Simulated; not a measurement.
Polymorphs of CaCd₂P₂

The calculation used DFT PBE, scalar-relativistic, plane waves, PAW. All cells share a 420 eV cutoff and Γ-centred k meshes spaced at most 0.3 Å⁻¹ (0.19 for metals, 2π included).

Temperature and zero-point effects are left out. Only the structures computed here compete, so a lower one can exist. The k mesh leaves about 4 meV/atom of noise in metals. No run is spin-polarised.

```tsv
#	started from	space group	atoms	V (Å³/atom)	ΔE (meV/atom)	gap on mesh (eV)
1	database cell	P-3m1 (No. 164)	5	22.7	0	0.82
2	ThCr2Si2 type	I4/mmm (No. 139)	5	22.6	242	0.00
```

The lowest structure: Space group P-3m1 (No. 164), trigonal, a = 4.312 Å, c = 7.062 Å. Ca is coordinated by 6 P at 3.01 Å and 6 Cd at 3.56 Å; Cd is coordinated by 3 P at 2.63 Å, 1 P at 2.82 Å and 3 Cd at 3.17 Å (next Ca at 3.56 Å); P has 3 Cd at 2.63 Å, 1 Cd at 2.82 Å and 3 Ca at 3.01 Å. Its energy against the elements is -0.593 eV/atom. Energies over the elements count from the lowest elemental structures computed at the same level, with no empirical corrections.

```
Ca Cd P
1.0
     4.31241    0.00000    0.00000
    -2.15620    3.73465    0.00000
     0.00000    0.00000    7.06241
Ca Cd P
1 2 2
Cartesian
  0.0000 0.0000 0.0000
  0.0000 2.4898 4.5126
  2.1562 1.2449 2.5498
  0.0000 2.4898 1.6905
  2.1562 1.2449 5.3720
```

The second: Space group I4/mmm (No. 139), tetragonal, a = 4.136 Å, c = 13.180 Å. Ca is coordinated by 8 P at 3.29 Å (next Cd at 3.89 Å); Cd is coordinated by 4 P at 2.74 Å and 4 Cd at 2.92 Å; P is coordinated by 4 Cd at 2.74 Å, 1 P at 3.00 Å and 4 Ca at 3.29 Å.

Timing: 9 of the runs behind this needed 4 s to 4.5 min of wall time each (median 12 s), on 1 to 2 threads of Arm Neoverse V1 or Intel Xeon Platinum 8488C (Sapphire Rapids), where recorded. Launch command of the longest: `dft run input.yaml --threads 1 --pin off --max-ram 2560MiB --backend cpu --events-out ev --progress --plain --runs-dir out`. Some hosts were shared with other jobs. The program was a development build.
